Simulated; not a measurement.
# Does Sr2SnO4 in I4/mmm form from SnO2 and SrO?

Plane-wave DFT with scalar-relativistic PAW potentials, cutoff 420 eV, Γ-centred meshes chosen by cell and gap, Gaussian smearing with energies taken to zero width. Every cell was relaxed (cell and atoms) in a run of its own, within the symmetry of its start. Functional: PBEsol.

The ternary relaxed to I4/mmm, 7 atoms in the computed cell, a = 4.059 Å, c = 12.522 Å; sites (symmetry × multiplicity) Sr 4mm × 4, Sn 4/mmm × 2, O 4mm × 4 + mmm. × 4.

Total energies hold large constants for each element; a whole number of eV per atom of each element is taken off below, which cancels in a balanced reaction.

```tsv
compound	lowest structure computed	structures tried	V (Å³/atom)	gap on mesh (eV)	E (eV per formula unit, common shift removed)
Sr2SnO4	I4/mmm	1	14.73	2.86	-18.5878
SnO2	P4_2/mnm	2	12.17	0.92	-5.5338
SrO	Fm-3m	2	16.80	3.20	-6.1156
```

Problem. Balance the reaction and work out its energy at 0 K.

Solution. The balance is SnO2 + 2 SrO → Sr2SnO4. ΔE = -0.823 eV per formula unit, -118 meV/atom, and the volume changes by -0.6 %. The ternary lies below these binaries, so it can form from them; whether it is stable also hangs on other ternaries and on other oxidation states, which this balance leaves out. Against the elements it is bound by 2.46 eV/atom, 21 times the size of this reaction energy: most of the binding is already in the binaries, and stability is decided by the small rest. A lower form of a binary that wasn't tried would raise the value, and a lower form of the ternary would lower it.

Cost: 6 timed runs behind this took 3.4 to 56 s of wall time each (median 16 s), on 1 to 4 threads of various AMD EPYC and Arm Neoverse processors (where recorded). Launch command of the longest: `dft run input.yaml --threads 1 --pin off --max-ram 2560MiB --backend cpu --events-out ev --progress --plain --runs-dir out`. Some hosts were shared, so the times are rough. The program was a development build.
